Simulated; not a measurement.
The elements of this relaxed trial crystal are hidden behind letters.

```
lattice vectors (Å)
   3.7885    0.0000    0.0000
  -1.8942    3.2809    0.0000
   0.0000    0.0000    3.4454
fractional positions
X 0.3333 0.6667 0.5000
Z 0.0000 0.0000 0.0000
```

Computed with DFT PBE, scalar-relativistic, plane waves, PAW. The final run on the 2-atom cell used 420 eV, a Γ-centred 18×18×16 mesh, 0.10 eV smearing and no spin polarisation.

- Space group: P-6m2 (No. 187)
- Conventional cell: a = 3.788 Å, c = 3.445 Å
- Volume per atom: 21.41 Å³
- Density: 5.60 g/cm³
- Formation energy: −0.33 eV/atom
- Gap on the 18×18×16 mesh of the 2-atom cell: 0 eV (a metal)

Energies are uncorrected and count from the elements' standard states at the same level.

Question: X is a d-block element of period 5 and Z is a p-block element of period 3. Which elements are they?

Answer: X = Cd, Z = S, so the formula is CdS, here in the tungsten carbide type. Density times volume gives a mean mass of 5.60 × 21.41/1.6605 = 72.2 u per atom, and this set has 72.2 u. Among the elements that the hints allow, noble gases aside, only these give it. Cd has 6 S at 2.78 Å; around S lie 6 Cd at 2.78 Å.

The zero gap may come from the functional, which often closes small gaps. Symmetry constrained the relaxation, so the result can be a saddle point. Another cell of CdS relaxed alike, in P6_3mc (a cell as deposited in COD), lies 0.33 eV/atom lower, so this cell isn't the stable form at this level.

Wall times, where recorded: PBE single point (2 atoms), 8.1 s; PBE cell relaxation (3 runs, 2 to 4 atoms), 35 s to 4 min each. They ran on one thread of Intel Xeon at 2.5 GHz (Skylake/Cascade Lake). Launch command: `dft run input.yaml --threads 1 --pin off --max-ram 2560MiB --backend cpu --events-out ev --progress --plain --runs-dir out`. The times give a sense of scale, and aren't a controlled comparison. The hosts were shared, so the times are rough. The program was a development build.
